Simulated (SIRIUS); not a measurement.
# ZrS (Fm-3m) in SIRIUS: equation of state

Aim: energy against volume of ZrS in PBEsol, for its equilibrium volume and stiffness.

All numbers are computed with SIRIUS 7.10.0; they aren't measurements. Logs are shortened: lines on timing, memory, paths and dates and some standing lists are left out, and cuts for length are marked. The log counts tension as positive stress, the text compression.

## 1. The crystal as given

Symmetry: Fm-3m, No. 225, cubic system. Conventional cell: a = 5.250 Å, b = 5.250 Å, c = 5.250 Å, α = 90.00°, β = 90.00°, γ = 90.00°. Around Zr (site symmetry m-3m) lie 6 S at 2.62 Å. S (site symmetry m-3m) has 6 Zr at 2.62 Å as nearest neighbours.

## 2. Single point, PBEsol, 17.00 Å³/atom (volume scaled by 0.94)

Contents of sirius.json:

```json
{
  "control": {
    "processing_unit": "cpu",
    "verbosity": 2,
    "num_bands_to_print": 16,
    "print_forces": true,
    "print_stress": true
  },
  "parameters": {
    "electronic_structure_method": "pseudopotential",
    "xc_functionals": ["XC_GGA_X_PBE_SOL", "XC_GGA_C_PBE_SOL"],
    "gk_cutoff": 8.2,
    "pw_cutoff": 16.4,
    "ngridk": [9, 9, 9],
    "shiftk": [0, 0, 0],
    "smearing": "fermi_dirac",
    "smearing_width": 0.0018374661,
    "num_bands": 16,
    "num_mag_dims": 0,
    "num_dft_iter": 100,
    "energy_tol": 1e-08,
    "density_tol": 1e-06
  },
  "iterative_solver": {
    "type": "davidson",
    "min_tolerance": 1e-09,
    "tolerance_scale": [0.1, 0.25]
  },
  "mixer": {
    "type": "anderson",
    "beta": 0.7,
    "max_history": 8
  },
  "settings": {
    "tol_ne": 1e-10,
    "pseudo_grid_cutoff": 6.5
  },
  "unit_cell": {
    "lattice_vectors": [
      [0.0, 4.859267335062, 4.859267335062],
      [4.859267335062, 0.0, 4.859267335062],
      [4.859267335062, 4.859267335062, 0.0]
    ],
    "atom_coordinate_units": "lattice",
    "atom_types": ["Zr", "S"],
    "atom_files": {
      "S": "S.json",
      "Zr": "Zr.json"
    },
    "atoms": {
      "Zr": [
        [0.0, 0.0, 0.0]
      ],
      "S": [
        [0.5, 0.5, 0.5]
      ]
    }
  }
}
```

Potentials or basis: PseudoDojo 0.4.1 PBEsol standard (scalar relativistic).

Run with:

```
upf_to_json S.upf
upf_to_json Zr.upf
OMP_NUM_THREADS=1 sirius.scf --input=sirius.json --output=out.json --task=0
```

Log:

```text
[info] SIRIUS version : 7.10.0
[info] number of MPI ranks           : 1
[info] MPI grid                      : 1 1
[info] maximum number of OMP threads : 1
[fft] FFT context for density and potential
[fft] =====================================
[fft]   comm size                             : 1
[fft]   plane wave cutoff                     : 16.4
[fft]   grid size                             : 40 40 40   total : 64000
[fft]   grid limits                           : -19 20   -19 20   -19 20
[fft]   number of G-vectors within the cutoff : 8481
[fft]   local number of G-vectors             : 8481
[fft]   number of G-shells                    : 486
[fft] FFT context for coarse grid
[fft] =====================================
[fft]   comm size                             : 1
[fft]   plane wave cutoff                     : 16.4
[fft]   grid size                             : 40 40 40   total : 64000
[fft]   grid limits                           : -19 20   -19 20   -19 20
[fft]   number of G-vectors within the cutoff : 8481
[fft]   local number of G-vectors             : 8481
[fft]   number of G-shells                    : 486
[unit cell] lattice vectors
[unit cell]   a1 :       0.0000000000      4.8592673351      4.8592673351
[unit cell]   a2 :       4.8592673351      0.0000000000      4.8592673351
[unit cell]   a3 :       4.8592673351      4.8592673351      0.0000000000
[unit cell] reciprocal lattice vectors
[unit cell]   b1 :      -0.6465157064      0.6465157064      0.6465157064
[unit cell]   b2 :       0.6465157064     -0.6465157064      0.6465157064
[unit cell]   b3 :       0.6465157064      0.6465157064     -0.6465157064
[unit cell] unit cell volume :       229.47869614 [a.u.^3]
[unit cell] 1/sqrt(omega)    :         0.06601290
[unit cell] MT volume        :         0.00000000 ( 0.00%)
[unit cell] IT volume        :       229.47869614 (100.00%)
[unit cell] number of atom types : 2
[unit cell] type id : 0 symbol : Zr mt_radius :  16.030000 num_atoms : 1
[unit cell] type id : 1 symbol :  S mt_radius :  11.450000 num_atoms : 1
[unit cell] total number of atoms : 2
[unit cell] number of symmetry classes : 2
[unit cell] number of PAW atoms : 0
[unit cell] atom id  type id  class id             position                      vector_field
[unit cell] ------------------------------------------------------------------------------------------
[unit cell]      0        0        0      0.00000   0.00000   0.00000      0.00000   0.00000   0.00000
[unit cell]      1        1        1      0.50000   0.50000   0.50000      0.00000   0.00000   0.00000
[unit cell] atom id         position (Cartesian, a.u.)
[unit cell] ---------------------------------------------
[unit cell]      0       0.000000    0.000000    0.000000
[unit cell]      1       4.859267    4.859267    4.859267
[unit cell] class id : 0 atom id : 0
[unit cell] class id : 1 atom id : 1
[unit cell] minimum bond length:     4.859267
[unit cell] total number of pseudo wave-functions: 14
[sym] space group number   : 225
[sym] international symbol : Fm-3m
[sym] Hall symbol          : -F 4 2 3
[sym] space group transformation matrix :
[sym]   0.0000  0.5000  0.5000
[... 212 lines left out ...]
[find] Hartree energy of density residual : 2.303232774865e-05
[find] | SCF iteration   3 out of 100|
[diagonalize] iterative solver tolerance (occupied, empty): 2.61651e-05 2.61651e-05
[diagonalize] average number of iterations: 2.8
[find] Total energy                   :     -61.72591007 (Ha),    -123.45182013 (Ry)
[find] Free energy (E-TS)             :     -61.72630397 (Ha),    -123.45260793 (Ry)
[find] band gap (eV)                  :       0.00000000
[find] Efermi                         :       0.57048802
[find] iteration : 3, RMS : 1.033887745123e-04, energy difference : -7.362947856393e-05
[find] Hartree energy of density residual : 1.441764599707e-06
[find] | SCF iteration   4 out of 100|
[diagonalize] iterative solver tolerance (occupied, empty): 6.54126e-06 6.54126e-06
[... 38 lines left out ...]
[find] Free energy (E-TS)             :     -61.72631113 (Ha),    -123.45262227 (Ry)
[find] band gap (eV)                  :       0.00000000
[find] Efermi                         :       0.57072476
[find] iteration : 8, RMS : 3.506350640083e-07, energy difference : -1.330064947069e-09
[find] Hartree energy of density residual : 1.981829721440e-11
[find] | SCF iteration   9 out of 100|
[diagonalize] iterative solver tolerance (occupied, empty): 6.38795e-09 6.38795e-09
[diagonalize] average number of iterations: 3.05714
[find] Total energy                   :     -61.72591824 (Ha),    -123.45183647 (Ry)
[find] Free energy (E-TS)             :     -61.72631114 (Ha),    -123.45262228 (Ry)
[find] band gap (eV)                  :       0.00000000
[find] Efermi                         :       0.57072349
[find] iteration : 9, RMS : 1.060940863052e-07, energy difference : 6.431264409912e-10
[find] Hartree energy of density residual : 2.161647754273e-12
[find] bands are converged : true
[find] iterative solver converged : false
[find] +------------------------------+
[find] | SCF iteration  10 out of 100|
[find] +------------------------------+
[diagonalize] iterative solver tolerance (occupied, empty): 1.59699e-09 1.59699e-09
[diagonalize] average number of iterations: 2.91429
[diagonalize] Lowest band energies
[diagonalize] ik:    0   -1.256070   -0.447315   -0.447315   -0.447315   -0.018761    0.444177    0.444177    0.444177    0.517861    0.517861    0.517861    0.544835    0.544835    0.658415    0.837718    1.040205
[diagonalize] ik:    1   -1.255916   -0.449361   -0.447481   -0.447481   -0.012208    0.410270    0.420934    0.420934    0.528311    0.528311    0.530864    0.576762    0.576762    0.684222    0.858067    1.004602
[diagonalize] ik:    2   -1.255525   -0.454402   -0.447900   -0.447900    0.005357    0.353043    0.386315    0.386315    0.548777    0.553613    0.553613    0.641463    0.641463    0.734225    0.882738    0.952470
[diagonalize] ik:    3   -1.255080   -0.459915   -0.448374   -0.448374    0.027837    0.302202    0.360317    0.360317    0.575528    0.590533    0.590533    0.713867    0.713867    0.733422    0.875089    0.875089
[diagonalize] ik:    4   -1.254788   -0.463398   -0.448682   -0.448682    0.044912    0.271079    0.346805    0.346805    0.617997    0.626033    0.626033    0.675525    0.775459    0.775459    0.814192    0.814192
[diagonalize] ...
[diagonalize] ik:   30   -1.254434   -0.458972   -0.454902   -0.450882    0.032708    0.312518    0.349045    0.358771    0.565911    0.596844    0.653760    0.674469    0.700348    0.804763    0.861873    0.887792
[diagonalize] ik:   31   -1.254579   -0.458992   -0.454087   -0.449928    0.032751    0.303896    0.354513    0.359096    0.564366    0.616252    0.636246    0.643895    0.738470    0.795748    0.853452    0.859783
[diagonalize] ik:   32   -1.254379   -0.459201   -0.453155   -0.452450    0.020481    0.335437    0.377251    0.378830    0.484265    0.617335    0.651261    0.668532    0.696389    0.740593    0.868603    0.940553
[diagonalize] ik:   33   -1.254343   -0.458018   -0.455392   -0.452128    0.025752    0.343710    0.343880    0.369082    0.519851    0.627005    0.647489    0.666352    0.675881    0.794935    0.863185    0.914057
[diagonalize] ik:   34   -1.254359   -0.457523   -0.455442   -0.452537    0.028579    0.331240    0.353695    0.355038    0.556478    0.593521    0.645187    0.667738    0.681541    0.841336    0.870433    0.889888
[find] Charges and magnetic moments
[find] --------------------------------------------------------------------------------
[find] total charge          : 18.000000
[find] Energy
[find] --------------------------------------------------------------------------------
[find] valence_eval_sum               :      -2.01218260
[find] <rho|V^{XC}>                   :     -11.50259786
[find] <rho|E^{XC}>                   :     -13.24623504
[find] <mag|B^{XC}>                   :       0.00000000
[find] <rho|V^{H}>                    :      14.87590460
[find] one-electron contribution      :      -5.38548933 (Ha),     -10.77097867 (Ry)
[find] hartree contribution           :       7.43795230
[find] xc contribution                :     -13.24623504
[find] ewald contribution             :     -50.53213998
[find] PAW contribution               :       0.00000000
[find] smearing (-TS)                 :      -0.00039290
[find] SCF correction                 :      -0.00000619
[find] Total energy                   :     -61.72591824 (Ha),    -123.45183647 (Ry)
[find] Free energy (E-TS)             :     -61.72631114 (Ha),    -123.45262228 (Ry)
[find] band gap (eV)                  :       0.00000000
[find] Efermi                         :       0.57072343
[find] iteration : 10, RMS : 8.475676903214e-08, energy difference : -2.926441311502e-10
[find] Hartree energy of density residual : 1.337157673715e-12
[find] bands are converged : true
[find] iterative solver converged : true
[find] converged after 11 SCF iterations!
[find] Charges and magnetic moments
[find] --------------------------------------------------------------------------------
[find] total charge          : 18.000000
[find] Energy
[find] --------------------------------------------------------------------------------
[find] valence_eval_sum               :      -2.01218260
[find] <rho|V^{XC}>                   :     -11.50259786
[find] <rho|E^{XC}>                   :     -13.24623504
[find] <mag|B^{XC}>                   :       0.00000000
[find] <rho|V^{H}>                    :      14.87590460
[find] one-electron contribution      :      -5.38548933 (Ha),     -10.77097867 (Ry)
[find] hartree contribution           :       7.43795230
[find] xc contribution                :     -13.24623504
[find] ewald contribution             :     -50.53213998
[find] PAW contribution               :       0.00000000
[find] smearing (-TS)                 :      -0.00039290
[find] SCF correction                 :      -0.00000619
[find] Total energy                   :     -61.72591824 (Ha),    -123.45183647 (Ry)
[find] Free energy (E-TS)             :     -61.72631114 (Ha),    -123.45262228 (Ry)
[find] band gap (eV)                  :       0.00000000
[find] Efermi                         :       0.57072343
[ground_state] === stress tensor components [kbar] ===
[ground_state] === stress_kin ===
[ground_state] -15871.198579   -0.000000   -0.000000
[ground_state]    -0.000000-15871.198579    0.000000
[ground_state]    -0.000000    0.000000-15871.198579
[ground_state] === stress_har ===
[ground_state] -3178.684075   -0.000000    0.000000
[ground_state]    -0.000000-3178.684075    0.000000
[ground_state]     0.000000    0.000000-3178.684075
[ground_state] === stress_ewald ===
[ground_state] 21595.420647    0.000000   -0.000000
[ground_state]     0.00000021595.420647   -0.000000
[ground_state]    -0.000000   -0.00000021595.420647
[ground_state] === stress_vloc ===
[ground_state]  4947.106775    0.000000   -0.000000
[ground_state]     0.000000 4947.106775   -0.000000
[ground_state]    -0.000000   -0.000000 4947.106775
[ground_state] === stress_xc ===
[ground_state] -2191.916755   -0.000000    0.000000
[ground_state]    -0.000000-2191.916755    0.000000
[ground_state]     0.000000    0.000000-2191.916755
[ground_state] === stress_core ===
[ground_state]  6639.458342    0.000000   -0.000000
[ground_state]     0.000000 6639.458342   -0.000000
[ground_state]    -0.000000   -0.000000 6639.458342
[ground_state] === stress_nonloc ===
[ground_state] -11961.600421   -0.000000   -0.000000
[ground_state]    -0.000000-11961.600421    0.000000
[ground_state]    -0.000000    0.000000-11961.600421
[ground_state] === stress_us_nl ===
[ground_state] -11961.600421   -0.000000   -0.000000
[ground_state]    -0.000000-11961.600421    0.000000
[ground_state]    -0.000000    0.000000-11961.600421
[ground_state] === stress_total ===
[ground_state]   -21.414065   -0.000000   -0.000000
[ground_state]    -0.000000  -21.414065    0.000000
[ground_state]    -0.000000    0.000000  -21.414065
[ground_state] ==== total Forces in Ha/bohr =====
[ground_state] atom:    0, force:       0.0000000      0.0000000      0.0000000
[... 14 lines left out ...]
[ground_state] atom:    0, force:       0.0000000      0.0000000      0.0000000
[ground_state] atom:    1, force:       0.0000000      0.0000000      0.0000000
[~DFT_ground_state] local op. applied: 14896
[~DFT_ground_state] evp. work count: 3782.37
[~DFT_ground_state] number of iterative solver steps: 1332
```

It took 26 s on 1 thread of Arm Neoverse V2, shared host; peak memory 0.33 GiB.

Results:

```yaml
Free_energy: -1679.6585 eV
Pressure: 2.1 GPa
Band_gap_on_the_k_mesh: none (metal or under the smearing width)
```

## 3. Single point, PBEsol, 17.36 Å³/atom (volume scaled by 0.96)

Changes to sirius.json since step 2:

```diff
@@ -39,5 +39,5 @@
     "lattice_vectors": [
-      [0.0, 4.859267335062, 4.859267335062],
-      [4.859267335062, 0.0, 4.859267335062],
-      [4.859267335062, 4.859267335062, 0.0]
+      [0.0, 4.893488654927, 4.893488654927],
+      [4.893488654927, 0.0, 4.893488654927],
+      [4.893488654927, 4.893488654927, 0.0]
     ],
```

Potentials or basis: PseudoDojo 0.4.1 PBEsol standard (scalar relativistic).

Run with:

```
upf_to_json S.upf
upf_to_json Zr.upf
OMP_NUM_THREADS=1 sirius.scf --input=sirius.json --output=out.json --task=0
```

It took 26 s on 1 thread of Arm Neoverse V2, shared host; peak memory 0.32 GiB.

Results (log left out):

```
Free energy            : -1679.6609 eV
Pressure               : -1.0 GPa
Band gap on the k mesh : none (metal or under the smearing width)
```

## 4. Single point, PBEsol, 17.73 Å³/atom (volume scaled by 0.98)

Changes to sirius.json since step 3:

```diff
@@ -39,5 +39,5 @@
     "lattice_vectors": [
-      [0.0, 4.893488654927, 4.893488654927],
-      [4.893488654927, 0.0, 4.893488654927],
-      [4.893488654927, 4.893488654927, 0.0]
+      [0.0, 4.927237919129, 4.927237919129],
+      [4.927237919129, 0.0, 4.927237919129],
+      [4.927237919129, 4.927237919129, 0.0]
     ],
```

Run with:

```
upf_to_json S.upf
upf_to_json Zr.upf
OMP_NUM_THREADS=1 sirius.scf --input=sirius.json --output=out.json --task=0
```

Run time: 26 s. Hardware: 1 thread of Arm Neoverse V2, shared host; peak memory 0.33 GiB.

The run converged. Its results:

- Free energy: -1679.6498 eV
- Pressure: -3.9 GPa
- Band gap on the k mesh: none (metal or under the smearing width)

## 5. Single point, PBEsol, 18.45 Å³/atom (volume scaled by 1.02)

Changes to sirius.json since step 4:

```diff
@@ -39,5 +39,5 @@
     "lattice_vectors": [
-      [0.0, 4.927237919129, 4.927237919129],
-      [4.927237919129, 0.0, 4.927237919129],
-      [4.927237919129, 4.927237919129, 0.0]
+      [0.0, 4.993383233739, 4.993383233739],
+      [4.993383233739, 0.0, 4.993383233739],
+      [4.993383233739, 4.993383233739, 0.0]
     ],
```

Run with:

```
upf_to_json S.upf
upf_to_json Zr.upf
OMP_NUM_THREADS=1 sirius.scf --input=sirius.json --output=out.json --task=0
```

It took 27 s on 1 thread of Arm Neoverse V2, shared host; peak memory 0.33 GiB.

The run converged. Its results:

```yaml
Free_energy: -1679.5928 eV
Pressure: -8.6 GPa
Band_gap_on_the_k_mesh: none (metal or under the smearing width)
```

[end of part 1 of 2]
